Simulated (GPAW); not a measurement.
Runs of GPAW 26.7.0 on SiC (Moissanite 3C). Symmetry: F-43m, No. 216, cubic system. Conventional cell: a = 4.358 Å, b = 4.358 Å, c = 4.358 Å, α = 90.00°, β = 90.00°, γ = 90.00°. Si (site symmetry -43m) has 4 C at 1.89 Å as nearest neighbours. C (site symmetry -43m) has 4 Si at 1.89 Å as nearest neighbours. 

```tsv
task	level	potentials or basis	cell	k mesh	cutoff (eV)	smearing	optimizer	fmax	max steps	convergence	eigensolver	mesh quality	gap on the mesh (eV)	pressure (GPa)	relaxed volume (Å³/atom)
relaxation of cell and atoms	r2SCAN	GPAW PAW data sets (gpaw-data 1.2.1), pw	relaxed	10 × 10 × 10	800	fermi-dirac 0.05 eV	BFGS	0.02 eV/Å	60	density=1e-05 forces=0.0001	-	not flagged	1.75	0.0	10.39
relaxation of cell and atoms	revPBE	the program's PAW data sets (release 1.2.1) made for this functional, pw	relaxed	10 × 10 × 10	800	fermi-dirac 0.05 eV	BFGS	0.02 eV/Å	60	density=1e-05 forces=0.0001	-	not flagged	(a)	0.1	10.67
relaxation of cell and atoms	BLYP	PAW data sets generated in the run's folder for this functional, pw	relaxed	10 × 10 × 10	800	fermi-dirac 0.05 eV	BFGS	0.02 eV/Å	60	density=1e-05 forces=0.0001	davidson	not flagged	(b)	0.2	(c)
electron localisation function	revPBE	the program's PAW data sets (release 1.2.1) made for this functional, pw	as given	5 × 5 × 5	680	fermi-dirac 0.01 eV	-	-	-	-	-	coarse	1.81	7.2	-
```

Alike in all rows: no spin polarisation.

Task: Estimate the missing entries.

Result: (a) 1.38; (b) 1.73; (c) 10.76.

Caveats: some runs use coarse meshes; the real-space grid changes only in steps as the cell moves (some runs); the PAW data sets were made with another functional, which shifts forces and pressure a little (some runs); the cutoff is short for stress and forces, so pressures can be off by a GPa or more (some runs); an odd mesh through Γ misses points on the zone boundary, where band edges often lie (some runs).

Timing: 4 timed runs behind this (inputs of 2 atoms) took 2.9 s to 2.2 min of wall time each, on one thread of Arm Neoverse V2. For example: BLYP cell relaxation, 29 s; revPBE cell relaxation, 29 s; r2SCAN cell relaxation, 2.2 min. This isn't a like-for-like benchmark. The hosts were shared with other jobs.
